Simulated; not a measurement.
# CsPbF₃: excitons and shallow donors from band masses and screening

Method: DFT PBE, scalar-relativistic, plane waves, PAW.

Plane waves to 420 eV, a k mesh through Γ of 6×6×6 on the computed 5-atom cell and Gaussian smearing (0.02 eV); no spin polarisation.

Relaxed cell: Pm-3m, a = 4.905 Å, b = 4.905 Å, c = 4.905 Å, α = 90.00°, β = 90.00°, γ = 90.00°, 5 atoms in the primitive cell. Whether it is the stable form of this composition wasn't checked.

The calculation gives a Kohn–Sham gap of 2.96 eV, an electron mass of 0.448 mₑ and a hole mass of 0.37 mₑ (harmonic means over x, y, z and over the bands degenerate at each edge), and ε∞ = 3.18 (independent particles, mean of the diagonal).

Q: Estimate the binding energy and radius of a Wannier–Mott exciton and of a shallow donor, and say whether the hydrogenic model can hold.

A: The reduced mass is μ = mₙmₕ/(mₙ + mₕ) = 0.203 mₑ, with mₙ and mₕ the band masses. With E_b = 13.606 eV × μ/ε² and a = 0.529 Å × ε/μ (μ in mₑ) the exciton has E_b = 273 meV and a = 8.3 Å. For a donor μ is the electron mass: 604 meV and 3.8 Å. The radius isn't large against the shortest lattice vector (4.91 Å), so the continuum picture is doubtful and the numbers are only a scale. In a polar crystal the ions screen too, so a state bound more weakly than an optical phonon feels the larger static constant, which lowers the energy and widens the orbit. The other way, the small Kohn–Sham gap and the missing local fields make ε∞ too large and the masses tend to be too light, which underbinds.

Spin-orbit coupling is left out, which matters for the bands of heavy elements.

Symmetry holds off the tilts and polar distortions that many cubic perovskites undergo.

Time and hardware: 3 of the runs behind this (inputs of 5 atoms) took 6.5 to 64 s of wall time each, on one thread of Arm Neoverse V1. Of these: PBE single point, 42 s. Launch command: `dft run input.yaml --threads 1 --pin off --max-ram 2560MiB --backend cpu --events-out ev --progress --plain --runs-dir out`. The hosts were shared, so the times are rough. The program was a development build.
